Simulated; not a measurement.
## What DFT gives for Ca2Sb

```xyz
6
Lattice="-2.3283 2.3283 8.1367 2.3283 -2.3283 8.1367 2.3283 2.3283 -8.1367" Properties=species:S:1:pos:R:3 pbc="T T T"
Sb    0.0000    0.0000    2.1513
Ca    0.0000    0.0000   10.7079
Ca    0.0000    0.0000    5.2693
Ca    0.0000    2.3283    0.0000
Ca    2.3283    0.0000    0.0000
Sb    0.0000    0.0000   13.9122
```

Single point with r2SCAN, no spin polarisation. Cutoff 500 eV, PAW datasets, 10×10×10 Γ-centred k mesh, fermi-dirac filling (width 0.0856 eV).

Question: What does the stress say?

Answer: The pressure is 3.3 GPa (compression positive), so with the atoms held at these fractions the cell would first expand; the forces are large, so a full relaxation may end otherwise.

Question: What do density and ELF say about some of the short contacts?

Answer: Sb–Ca at 3.12 Å: least valence density 0.16 e/Å³ and ELF 0.13 there. Ca–Ca at 3.29 Å: least valence density 0.06 e/Å³ and ELF 0.04 there. Both are smooth PAW fields, read partly inside the augmentation spheres.

Question: Metal or insulator?

Answer: Counting bands on this mesh leaves a gap of 0.14 eV, but it is narrow, so a finer mesh and a narrower smearing would have to settle it.

Question: Where is the largest force?

Answer: The largest is on Ca2: 1.13 eV/Å, components (0.00, 0.00, 1.13). It makes 0° with the line to a nearest neighbour, Sb6 at 3.20 Å, pointing towards it.

Question: Is it stable against the elements?

Answer: -1.01 eV an atom against the elements' usual phases (free molecules for gases, crystals otherwise, with no correction for O₂ or N₂), so it is bound against them; other compounds may still compete. Relaxing would lower it.

Origin: a database entry at a rescaled volume. Caveats: the gap is not wide against the smearing.

Time and hardware: the run behind this (6 atoms in its input) needed 2.1 min (wall time) on one thread (processor not recorded). The program was a development build.
